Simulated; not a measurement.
## Bands of NiO₂

```yaml
crystal:
  lattice:
    - [1.40213, 0.80952, 6.97429]
    - [-1.40213, 0.80952, 6.97429]
    - [0.00000, -1.61904, 6.97429]
  atoms:
    - { symbol: Ni, position: [0.00000, 0.00000, 0.00000] }
    - { symbol: O, position: [0.62121, 0.62121, 0.62121] }
    - { symbol: O, position: [0.37879, 0.37879, 0.37879] }
```

Atom numbers follow the list: Ni1, O2, O3.

The cell is the one relaxed in the Materials Project (mp-35925), not relaxed further here; entries there can be hypothetical.

These are results of DFT, PBE, all-electron LAPW, scalar-relativistic, not measurements.

Sampling and basis: a Γ-centred 11×11×11 k mesh, Fermi–Dirac smearing of 0.03 eV, basis error target 0.5 meV/atom, no spin polarisation.

Points in fractions of the reciprocal vectors of this cell: Γ (0, 0, 0), T (0.5, 0.5, 0.5), H2 (0.824, 0.176, 0.5), H0 (0.5, -0.176, 0.176), L (0.5, 0, 0), S0 (0.338, -0.338, 0), S2 (0.662, 0, 0.338), F (0.5, 0, 0.5). The path joins them by straight lines in the order Γ–T–H2–H0–L–Γ–S0–S2–F; legs that retrace an earlier one aren't tabulated. Energies are in eV from the top of the valence band.

**Question.** Metal or insulator at this level of theory?

**Answer.** An insulator or semiconductor: gap 1.32 eV.

**Question.** Tabulate bands 13 to 19, counted from the lowest band of the run, along the path.

**Answer.** 
```tsv
k (1/Å)	point	band 13	band 14	band 15	band 16	band 17	band 18	band 19
0.00	Γ	-1.92	-1.18	-0.88	-0.88	-0.11	2.42	2.42
0.06		-1.92	-1.18	-0.88	-0.88	-0.11	2.42	2.42
0.13		-1.92	-1.19	-0.88	-0.88	-0.11	2.42	2.42
0.19		-1.92	-1.20	-0.88	-0.88	-0.11	2.42	2.42
0.26		-1.92	-1.21	-0.88	-0.88	-0.10	2.42	2.42
0.32		-1.92	-1.23	-0.88	-0.88	-0.10	2.42	2.42
0.39		-1.92	-1.23	-0.88	-0.88	-0.10	2.42	2.42
0.45	T	-1.92	-1.24	-0.88	-0.88	-0.09	2.42	2.42
0.66		-2.14	-1.08	-1.03	-0.75	-0.03	2.21	2.37
0.87		-2.59	-1.18	-0.80	-0.54	-0.01	1.76	2.21
1.07		-3.07	-1.26	-0.79	-0.34	-0.18	1.49	1.98
1.28		-3.46	-1.29	-1.21	-0.54	-0.22	1.56	1.79
1.49		-3.43	-1.76	-1.30	-0.91	-0.25	1.69	1.71
1.70		-3.24	-2.26	-1.49	-0.88	-0.38	1.66	1.75
1.90	H2	-3.18	-2.60	-1.61	-0.64	-0.56	1.68	1.69
1.95		-3.18	-2.61	-1.61	-0.63	-0.57	1.68	1.69
1.99		-3.18	-2.61	-1.61	-0.62	-0.57	1.68	1.69
2.04		-3.19	-2.61	-1.61	-0.62	-0.58	1.68	1.68
2.08		-3.19	-2.61	-1.61	-0.62	-0.58	1.68	1.68
2.12		-3.18	-2.61	-1.61	-0.62	-0.57	1.68	1.69
2.17		-3.18	-2.61	-1.61	-0.63	-0.57	1.68	1.69
2.21	H0	-3.18	-2.60	-1.61	-0.64	-0.56	1.68	1.69
2.32		-3.20	-2.58	-1.61	-0.67	-0.54	1.67	1.70
2.44		-3.24	-2.42	-1.57	-0.79	-0.49	1.71	1.73
2.55		-3.27	-2.24	-1.52	-0.92	-0.50	1.75	1.81
2.66		-3.21	-2.08	-1.48	-1.08	-0.57	1.77	1.97
2.77		-2.94	-1.92	-1.45	-1.24	-0.69	1.79	2.13
2.89		-2.63	-1.77	-1.45	-1.41	-0.82	1.79	2.26
3.00	L	-2.50	-1.65	-1.54	-1.47	-0.87	1.80	2.31
3.19		-2.62	-1.74	-1.36	-1.28	-0.78	1.72	2.29
3.37		-2.78	-1.54	-1.09	-1.03	-0.54	1.53	2.25
3.56		-2.79	-1.34	-0.76	-0.73	-0.32	1.35	2.21
3.74		-2.63	-1.26	-0.59	-0.58	-0.12	1.42	2.22
3.93		-2.36	-1.18	-0.78	-0.62	-0.02	1.83	2.29
4.12		-2.07	-1.07	-0.99	-0.78	-0.05	2.25	2.38
4.30	Γ	-1.92	-1.18	-0.88	-0.88	-0.11	2.42	2.42
4.52		-2.16	-1.04	-1.02	-0.74	-0.04	2.20	2.37
4.73		-2.63	-1.19	-0.75	-0.52	-0.04	1.74	2.19
4.95		-3.13	-1.27	-0.82	-0.30	-0.23	1.49	1.95
5.17		-3.51	-1.29	-1.29	-0.62	-0.21	1.60	1.76
5.38		-3.39	-1.87	-1.32	-0.95	-0.26	1.67	1.74
5.60		-3.22	-2.37	-1.54	-0.82	-0.42	1.65	1.74
5.82	S0	-3.19	-2.61	-1.61	-0.61	-0.58	1.68	1.68
5.86		-3.19	-2.61	-1.61	-0.61	-0.58	1.68	1.68
5.90		-3.19	-2.61	-1.61	-0.61	-0.59	1.68	1.68
5.95		-3.18	-2.62	-1.61	-0.61	-0.59	1.68	1.68
5.99		-3.18	-2.62	-1.61	-0.61	-0.59	1.68	1.68
6.03		-3.19	-2.61	-1.61	-0.61	-0.59	1.68	1.68
6.07		-3.19	-2.61	-1.61	-0.61	-0.58	1.68	1.68
6.12	S2	-3.19	-2.61	-1.61	-0.61	-0.58	1.68	1.68
6.22		-3.22	-2.51	-1.59	-0.72	-0.51	1.68	1.71
6.33		-3.26	-2.35	-1.55	-0.83	-0.49	1.73	1.74
6.43		-3.27	-2.19	-1.51	-0.96	-0.52	1.75	1.86
6.53		-3.16	-2.04	-1.47	-1.11	-0.60	1.77	2.01
6.64		-2.89	-1.89	-1.45	-1.27	-0.72	1.78	2.16
6.74		-2.61	-1.75	-1.46	-1.42	-0.82	1.79	2.27
6.84	F	-2.50	-1.64	-1.54	-1.47	-0.87	1.79	2.31
```

The run behind this (3 atoms in its input) took 2.4 min of wall time on one thread (processor not recorded). Command: `dft run input.yaml --threads 1 --pin off --max-ram 4096MiB --backend cpu --events-out ev --progress --plain --runs-dir out`. The program was a development build.
